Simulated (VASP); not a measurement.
# SrBi3 (Pm-3m) in VASP: a series of runs

One crystal, SrBi3, is run at these levels: AM05, RPBE; tasks: relaxation of cell and atoms.

Everything below comes from runs of VASP 6.6.1. Logs are shortened: lines on timing, memory, paths and dates and some standing lists are left out, and cuts for length are marked.

## 1. The crystal as given

Symmetry: Pm-3m, No. 221, cubic system. The conventional cell has a = 5.052 Å, b = 5.052 Å, c = 5.052 Å, α = 90.00°, β = 90.00°, γ = 90.00°. Around Sr (site symmetry m-3m) lie 12 Bi at 3.57 Å. Around Bi (site symmetry 4/mmm) lie 4 Sr at 3.57 Å and 8 Bi at 3.57 Å.

The cell is a database's computed one.

## 2. Relaxation of cell and atoms, AM05

INCAR

```
SYSTEM = SrBi3
PREC     = Accurate       ! precision mode
ENCUT    = 600            ! plane-wave cutoff, eV
EDIFF    = 1E-6           ! SCF threshold, eV
ISMEAR   = 0              ! smearing method
SIGMA    = 0.03           ! smearing width, eV
LREAL    = .FALSE.        ! projectors in reciprocal space
LASPH    = .TRUE.         ! aspherical terms in the spheres
NELM     = 80             ! most SCF steps
ALGO     = Normal         ! electronic algorithm
ISIF     = 3              ! what is computed and relaxed
LWAVE    = .FALSE.        ! write WAVECAR
LCHARG   = .FALSE.        ! write CHGCAR
GGA      = AM             ! functional
IBRION   = 2              ! ionic algorithm
NSW      = 90             ! ionic steps
EDIFFG   = -0.01          ! ionic threshold
```

KPOINTS

```
regular mesh
0
G
  8 8 8
  0 0 0
```

POSCAR

```
SrBi3
1.0
    5.0522190700      0.0000000000      0.0000000000
    0.0000000000      5.0522190700      0.0000000000
    0.0000000000      0.0000000000      5.0522190700
Sr Bi
1 3
Direct
    0.0000000000      0.0000000000      0.0000000000
    0.5000000000      0.5000000000      0.0000000000
    0.5000000000      0.0000000000      0.5000000000
    0.0000000000      0.5000000000      0.5000000000
```

Potentials or basis: VASP PAW PBE potentials, release 64 (Sr_sv, Bi_d).

The run is started by

```sh
cat potpaw_PBE.64/Sr_sv/POTCAR potpaw_PBE.64/Bi_d/POTCAR > POTCAR
mpirun -np 1 vasp_std > vasp.out
```

OUTCAR:

```text
SYSTEM = SrBi3
   PREC = Accurate
   ENCUT = 600
   EDIFF = 1E-6
   ISMEAR = 0
   LREAL = .FALSE.
   LASPH = .TRUE.
   NELM = 80
   ISIF = 3
   GGA = AM
   IBRION = 2
   NSW = 90
   EDIFFG = -0.01

 ion  position               nearest neighbor table
   1  0.000  0.000  0.000-   2 3.57   3 3.57   4 3.57   3 3.57   4 3.57   2 3.57   4 3.57   4 3.57
                             2 3.57   3 3.57   3 3.57   2 3.57
   2  0.500  0.500  0.000-   1 3.57   3 3.57   4 3.57   3 3.57   4 3.57   1 3.57   3 3.57   3 3.57
                             1 3.57   4 3.57   4 3.57   1 3.57
   3  0.500  0.000  0.500-   1 3.57   2 3.57   4 3.57   1 3.57   2 3.57   2 3.57   4 3.57   2 3.57
                             1 3.57   4 3.57   1 3.57   4 3.57
   4  0.000  0.500  0.500-   1 3.57   2 3.57   3 3.57   1 3.57   2 3.57   1 3.57   3 3.57   1 3.57
                             2 3.57   3 3.57   2 3.57   3 3.57

  LATTYP: Found a simple cubic cell.
 ALAT       =     5.0522190700

  Lattice vectors:

 A1 = (   5.0522190700,   0.0000000000,   0.0000000000)
 A2 = (   0.0000000000,   5.0522190700,   0.0000000000)
 A3 = (   0.0000000000,   0.0000000000,   5.0522190700)

Analysis of symmetry for initial positions (statically):
=====================================================================
 Subroutine PRICEL returns:
 Original cell was already a primitive cell.

 Routine SETGRP: Setting up the symmetry group for a
 simple cubic supercell.

 Subroutine GETGRP returns: Found 48 space group operations
 (whereof 48 operations were pure point group operations)
 out of a pool of 48 trial point group operations.

The static configuration has the point symmetry O_h .

Analysis of symmetry for dynamics (positions and initial velocities):
=====================================================================
 Subroutine PRICEL returns:
 Original cell was already a primitive cell.

 Routine SETGRP: Setting up the symmetry group for a
 simple cubic supercell.

 Subroutine GETGRP returns: Found 48 space group operations
 (whereof 48 operations were pure point group operations)
 out of a pool of 48 trial point group operations.

The dynamic configuration has the point symmetry O_h .

 Subroutine INISYM returns: Found 48 space group operations
 (whereof 48 operations are pure point group operations),
 and found     1 'primitive' translations

----------------------------------------------------------------------------------------

                                     Primitive cell

  volume of cell :     128.9575

  direct lattice vectors                    reciprocal lattice vectors
     5.052219070  0.000000000  0.000000000     0.197932826  0.000000000  0.000000000
     0.000000000  5.052219070  0.000000000     0.000000000  0.197932826  0.000000000
     0.000000000  0.000000000  5.052219070     0.000000000  0.000000000  0.197932826

  length of vectors
     5.052219070  5.052219070  5.052219070     0.197932826  0.197932826  0.197932826

  position of ions in fractional coordinates (direct lattice)
     0.000000000  0.000000000  0.000000000
     0.500000000  0.500000000  0.000000000
     0.500000000  0.000000000  0.500000000
     0.000000000  0.500000000  0.500000000

  ion indices of the primitive-cell ions
   primitive index   ion index
                 1           1
                 2           2
                 3           3
                 4           4

----------------------------------------------------------------------------------------

 KPOINTS: regular mesh

Automatic generation of k-mesh.
 Grid dimensions read from file:
 generate k-points for:    8    8    8

 Generating k-lattice:

  Cartesian coordinates                     Fractional coordinates (reciprocal lattice)
     0.024741603  0.000000000  0.000000000     0.125000000  0.000000000  0.000000000
     0.000000000  0.024741603  0.000000000     0.000000000  0.125000000  0.000000000
     0.000000000  0.000000000  0.024741603     0.000000000  0.000000000  0.125000000

  Length of vectors
     0.024741603  0.024741603  0.024741603

[... 45 lines left out ...]
  Fermi-wavevector in a.u.,A,eV,Ry     =   1.232292  2.328694 20.661032  1.518543
  Thomas-Fermi vector in A             =   2.367068
   LORBIT       =      0    0 simple, 1 ext, 2 COOP (PROOUT), +10 PAW based schemes
   GGA     = AM    functional components
   LHFCALC =     F    Hartree Fock is set to
   AEXX    =    0.0000 exact exchange contribution
   IVDW    =     0    specifies the selected vdW correction
   LEPSILON=     F    determine dielectric tensor
   LRPA    =     F    only Hartree local field effects (RPA)
 conjugate gradient relaxation of ions
 non-spin polarized calculation
 Gauss-broadening in eV      SIGMA  =   0.03
  energy-cutoff  :      600.00
  volume of cell :      128.96
 maximum number of plane-waves:      4337
   NGX = 21   NGY = 21   NGZ = 21

--------------------------------------- Ionic step        1  -------------------------------------------

 number of electron      55.0000035 magnetization

 Free energy of the ion-electron system (eV)
  ---------------------------------------------------
  ext. energy  EPLUGINS =         0.00000000
  ---------------------------------------------------
  free energy    TOTEN  =       -15.53619546 eV

  energy without entropy =      -15.53425809  energy(sigma->0) =      -15.53522678

 E-fermi :   6.2914     XC(G=0):  -9.9396

 val. band max:        6.2887627857   @ k =   0.5000   0.5000   0.1250
 cond. band min:       6.2978306967   @ k =   0.5000   0.1250   0.0000
 fundamental gap:      0.0090679110
 Fermi energy:         6.2913961162

 k-point     1 :       0.0000    0.0000    0.0000
  band No.  band energies     occupation
      1     -29.2191      2.00000
      2     -16.4421      2.00000
      3     -16.4374      2.00000
      4     -16.4374      2.00000
      5     -16.4374      2.00000
      6     -16.3367      2.00000
[... 915 lines left out ...]
 POSITION                                       TOTAL-FORCE (eV/Angst)
 -----------------------------------------------------------------------------------
      0.00000      0.00000      0.00000        -0.000000     -0.000000      0.000000
      2.49160      2.49160      0.00000         0.000000     -0.000000      0.000000
      2.49160     -0.00000      2.49160        -0.000000      0.000000      0.000000
     -0.00000      2.49160      2.49160        -0.000000     -0.000000      0.000000
 -----------------------------------------------------------------------------------
    total drift:                               -0.000000     -0.000000     -0.000000

  FREE ENERGIE OF THE ION-ELECTRON SYSTEM (eV)
  ---------------------------------------------------
  free  energy   TOTEN  =       -15.5541851338 eV

  energy  without entropy=      -15.5529221737  energy(sigma->0) =      -15.55355365

--------------------------------------- Ionic step        3  -------------------------------------------

 number of electron      55.0000013 magnetization

 Free energy of the ion-electron system (eV)
  ---------------------------------------------------
  ext. energy  EPLUGINS =         0.00000000
  ---------------------------------------------------
  free energy    TOTEN  =       -15.55538418 eV

  energy without entropy =      -15.55398729  energy(sigma->0) =      -15.55468574

 E-fermi :   6.6341     XC(G=0): -10.0957

 val. band max:        6.6268997822   @ k =   0.1250   0.1250   0.0000
 cond. band min:       6.6463176232   @ k =   0.5000   0.1250   0.0000
 fundamental gap:      0.0194178410
 Fermi energy:         6.6340983257

 k-point     1 :       0.0000    0.0000    0.0000
  band No.  band energies     occupation
      1     -28.8136      2.00000
      2     -16.1272      2.00000
      3     -16.1245      2.00000
      4     -16.1245      2.00000
      5     -16.1245      2.00000
      6     -16.0098      2.00000
[... 877 lines left out ...]
 POSITION                                       TOTAL-FORCE (eV/Angst)
 -----------------------------------------------------------------------------------
      0.00000      0.00000      0.00000        -0.000000     -0.000000      0.000000
      2.49823      2.49823      0.00000        -0.000000     -0.000000      0.000000
      2.49823     -0.00000      2.49823         0.000000      0.000000      0.000000
     -0.00000      2.49823      2.49823         0.000000      0.000000      0.000000
 -----------------------------------------------------------------------------------
    total drift:                               -0.000000     -0.000000     -0.000000

  FREE ENERGIE OF THE ION-ELECTRON SYSTEM (eV)
  ---------------------------------------------------
  free  energy   TOTEN  =       -15.5553841771 eV

  energy  without entropy=      -15.5539872941  energy(sigma->0) =      -15.55468574

 reached required accuracy - stopping structural energy minimisation
```

Wall time 6.2 min (1 thread of Intel Xeon Platinum 8259CL at 2.50GHz (Skylake/Cascade Lake), shared host); peak memory 0.35 GiB.

Results:

- Free energy: -15.5554 eV
- Relaxed volume: 31.18 Å³/atom
- Relaxed cell: a = 4.996 Å, b = 4.996 Å, c = 4.996 Å, α = 90.00°, β = 90.00°, γ = 90.00°
- Space group after relaxing (to 0.05 Å): Pm-3m (No. 221)
- Energy gained by relaxing: 4.8 meV/atom
- Ionic steps: 3
- Pressure after relaxing: 0.0 GPa
- Band gap on the k mesh: none (metal or under the smearing width)

The path:
| step | energy change (eV) | largest force (eV/Å) | pressure (GPa) | volume (Å³) |
| --- | --- | --- | --- | --- |
| 1 | 0.0000 | 0.0000 | -1.41 | 128.96 |
| 2 | -0.0180 | 0.0000 | 0.37 | 123.74 |
| 3 | -0.0192 | 0.0000 | 0.03 | 124.73 |

Final structure:
```xyz
4
Lattice="4.9965 0.0000 0.0000 0.0000 4.9965 0.0000 0.0000 0.0000 4.9965" Properties=species:S:1:pos:R:3 pbc="T T T"
Sr    0.0000    0.0000    0.0000
Bi    2.4982    2.4982    0.0000
Bi    2.4982    0.0000    2.4982
Bi    0.0000    2.4982    2.4982
```

Caveat: the PAW data sets were made with another functional, which shifts forces and pressure a little; spin-orbit coupling is left out, which moves the levels of the heavy elements.

## 3. Relaxation of cell and atoms, AM05

This run uses another cell than the first one, of 31.18 Å³/atom, 0.967 times its volume.

Changes to INCAR since step 2:

```diff
@@ -3,3 +3,3 @@
 ENCUT    = 600            ! plane-wave cutoff, eV
-EDIFF    = 1E-6           ! SCF threshold, eV
+EDIFF    = 1E-7           ! SCF threshold, eV
 ISMEAR   = 0              ! smearing method
@@ -16,2 +16,2 @@
 NSW      = 90             ! ionic steps
-EDIFFG   = -0.01          ! ionic threshold
+EDIFFG   = -0.005         ! ionic threshold
```

KPOINTS is that of step 2.

POSCAR

```
SrBi3                                   
1.0
    4.9964559949     -0.0000000000     -0.0000000000
   -0.0000000000      4.9964559949      0.0000000000
   -0.0000000000     -0.0000000000      4.9964559949
  Sr              Bi            
     1     3
Direct
     0.0000000000000000    0.0000000000000000    0.0000000000000000
     0.5000000000000000    0.5000000000000000    0.0000000000000000
     0.5000000000000000    0.0000000000000000    0.5000000000000000
     0.0000000000000000    0.5000000000000000    0.5000000000000000
```

Potentials or basis: VASP PAW PBE potentials, release 64 (Sr_sv, Bi_d).

The run is started by

```sh
cat potpaw_PBE.64/Sr_sv/POTCAR potpaw_PBE.64/Bi_d/POTCAR > POTCAR
mpirun -np 1 vasp_std > vasp.out
```

Wall time 2.9 min (1 thread of Intel Xeon Platinum 8259CL at 2.50GHz (Skylake/Cascade Lake), shared host); peak memory 0.33 GiB.

It converged, with:

```
Free energy             : -15.5549 eV
Pressure after relaxing : 0.0 GPa
Band gap on the k mesh  : none (metal or under the smearing width)
```

Final structure:
```
CELL_PARAMETERS angstrom
4.99646 0.00000 0.00000
0.00000 4.99646 0.00000
0.00000 0.00000 4.99646
ATOMIC_POSITIONS crystal
Sr 0.00000 0.00000 0.00000
Bi 0.50000 0.50000 0.00000
Bi 0.50000 0.00000 0.50000
Bi 0.00000 0.50000 0.50000
```

Levels at points of the mesh, in eV from the Fermi level:
| k point | band 26 | band 27 | band 28 | band 29 | band 30 | band 31 |
| --- | --- | --- | --- | --- | --- | --- |
| (0.00, 0.00, 0.00) | 0.53 | 0.53 | 0.53 | 1.51 | 2.11 | 2.11 |
| (0.50, 0.00, 0.00) | -1.67 | -0.95 | -0.95 | -0.51 | 1.84 | 1.84 |
| (0.50, 0.50, 0.00) | -1.51 | -0.94 | -0.94 | -0.92 | 2.44 | 3.00 |
| (0.50, 0.50, 0.50) | -3.68 | 1.48 | 3.56 | 3.56 | 3.56 | 3.59 |

Caveat: the relaxation stopped at its first step, so nothing moved; the PAW data sets were made with another functional, which shifts forces and pressure a little; spin-orbit coupling is left out, which moves the levels of the heavy elements.

## 4. Relaxation of cell and atoms, RPBE

Changes to INCAR since step 3:

```diff
@@ -3,3 +3,3 @@
 ENCUT    = 600            ! plane-wave cutoff, eV
-EDIFF    = 1E-7           ! SCF threshold, eV
+EDIFF    = 1E-6           ! SCF threshold, eV
 ISMEAR   = 0              ! smearing method
@@ -13,5 +13,5 @@
 LCHARG   = .FALSE.        ! write CHGCAR
-GGA      = AM             ! functional
+GGA      = RP             ! functional
 IBRION   = 2              ! ionic algorithm
 NSW      = 90             ! ionic steps
-EDIFFG   = -0.005         ! ionic threshold
+EDIFFG   = -0.01          ! ionic threshold
```

KPOINTS

```
Automatic mesh
0
G
  8 8 8
  0 0 0
```

POSCAR

```
SrBi3
1.0
    5.0522190700      0.0000000000      0.0000000000
    0.0000000000      5.0522190700      0.0000000000
    0.0000000000      0.0000000000      5.0522190700
Sr Bi
1 3
Direct
    0.0000000000      0.0000000000      0.0000000000
    0.5000000000      0.5000000000      0.0000000000
    0.5000000000      0.0000000000      0.5000000000
    0.0000000000      0.5000000000      0.5000000000
```

The run is started by

```sh
cat potpaw_PBE.64/Sr_sv/POTCAR potpaw_PBE.64/Bi_d/POTCAR > POTCAR
mpirun -np 1 vasp_std > vasp.out
```

It took 3.5 min on 1 thread of Intel Xeon 6975P-C (Granite Rapids), shared host; peak memory 0.35 GiB.

It converged, with:

- Free energy: -13.6375 eV
- Relaxed volume: 33.96 Å³/atom
- Relaxed cell: a = 5.140 Å, b = 5.140 Å, c = 5.140 Å, α = 90.00°, β = 90.00°, γ = 90.00°
- Space group after relaxing (to 0.05 Å): Pm-3m (No. 221)
- Energy gained by relaxing: 11.4 meV/atom
- Ionic steps: 3
- Pressure after relaxing: 0.0 GPa
- Band gap on the k mesh: none (metal or under the smearing width)

The path:
```
step  energy change (eV)  largest force (eV/Å)  pressure (GPa)  volume (Å³)
   1              0.0000                0.0000            2.24       128.96
   2             -0.0431                0.0000           -0.45       137.54
   3             -0.0454                0.0000            0.01       135.83
```

Final structure:
```xyz
4
Lattice="5.1404 0.0000 0.0000 0.0000 5.1404 0.0000 0.0000 0.0000 5.1404" Properties=species:S:1:pos:R:3 pbc="T T T"
Sr    0.0000    0.0000    0.0000
Bi    2.5702    2.5702    0.0000
Bi    2.5702    0.0000    2.5702
Bi    0.0000    2.5702    2.5702
```

Levels at points of the mesh, in eV from the Fermi level:
```tsv
k point	band 25	band 26	band 27	band 28	band 29	band 30	band 31	band 32
(0.00, 0.00, 0.00)	-3.12	0.47	0.47	0.47	1.54	2.15	2.15	2.70
(0.50, 0.00, 0.00)	-1.87	-1.45	-0.90	-0.90	-0.46	1.72	1.72	3.06
(0.50, 0.50, 0.00)	-1.34	-1.34	-0.96	-0.96	-0.79	2.29	3.01	3.10
(0.50, 0.50, 0.50)	-3.42	-3.42	1.46	3.17	3.17	3.17	3.24	3.24
```

Caveat: the PAW data sets were made with another functional, which shifts forces and pressure a little; spin-orbit coupling is left out, which moves the levels of the heavy elements.

## 5. Relaxation of cell and atoms, RPBE

This run uses another cell than the first one, of 33.96 Å³/atom, 1.053 times its volume.

Changes to INCAR since step 4:

```diff
@@ -3,3 +3,3 @@
 ENCUT    = 600            ! plane-wave cutoff, eV
-EDIFF    = 1E-6           ! SCF threshold, eV
+EDIFF    = 1E-7           ! SCF threshold, eV
 ISMEAR   = 0              ! smearing method
@@ -16,2 +16,2 @@
 NSW      = 90             ! ionic steps
-EDIFFG   = -0.01          ! ionic threshold
+EDIFFG   = -0.005         ! ionic threshold
```

KPOINTS is that of step 4.

POSCAR

```
SrBi3                                   
1.0
    5.1403643548      0.0000000000     -0.0000000000
    0.0000000000      5.1403643548     -0.0000000000
    0.0000000000      0.0000000000      5.1403643548
  Sr              Bi            
     1     3
Direct
     0.0000000000000000    0.0000000000000000    0.0000000000000000
     0.5000000000000000    0.5000000000000000    0.0000000000000000
     0.5000000000000000    0.0000000000000000    0.5000000000000000
     0.0000000000000000    0.5000000000000000    0.5000000000000000
```

The run is started by

```sh
cat potpaw_PBE.64/Sr_sv/POTCAR potpaw_PBE.64/Bi_d/POTCAR > POTCAR
mpirun -np 1 vasp_std > vasp.out
```

Wall time 3.1 min (1 thread of Intel Xeon 6975P-C (Granite Rapids), shared host); peak memory 0.37 GiB.

It converged, with:

```
Free energy                            : -13.6386 eV
Relaxed volume                         : 33.99 Å³/atom
Relaxed cell                           : a = 5.142 Å, b = 5.142 Å, c = 5.142 Å, α = 90.00°, β = 90.00°, γ = 90.00°
Space group after relaxing (to 0.05 Å) : Pm-3m (No. 221)
Energy gained by relaxing              : 0.0 meV/atom
Ionic steps                            : 2
Pressure after relaxing                : 0.0 GPa
Band gap on the k mesh                 : none (metal or under the smearing width)
```

Final structure:
```xyz
4
Lattice="5.1420 0.0000 0.0000 0.0000 5.1420 0.0000 0.0000 0.0000 5.1420" Properties=species:S:1:pos:R:3 pbc="T T T"
Sr    0.0000    0.0000    0.0000
Bi    2.5710    2.5710    0.0000
Bi    2.5710    0.0000    2.5710
Bi    0.0000    2.5710    2.5710
```

Levels at points of the mesh, in eV from the Fermi level:
| k point | band 25 | band 26 | band 27 | band 28 | band 29 | band 30 | band 31 | band 32 |
| --- | --- | --- | --- | --- | --- | --- | --- | --- |
| (0.00, 0.00, 0.00) | -3.12 | 0.46 | 0.46 | 0.46 | 1.54 | 2.15 | 2.15 | 2.69 |
| (0.50, 0.00, 0.00) | -1.87 | -1.44 | -0.89 | -0.89 | -0.46 | 1.72 | 1.72 | 3.06 |
| (0.50, 0.50, 0.00) | -1.34 | -1.34 | -0.96 | -0.96 | -0.79 | 2.29 | 3.01 | 3.10 |
| (0.50, 0.50, 0.50) | -3.42 | -3.42 | 1.46 | 3.16 | 3.16 | 3.16 | 3.24 | 3.24 |

Caveat: the PAW data sets were made with another functional, which shifts forces and pressure a little; spin-orbit coupling is left out, which moves the levels of the heavy elements.
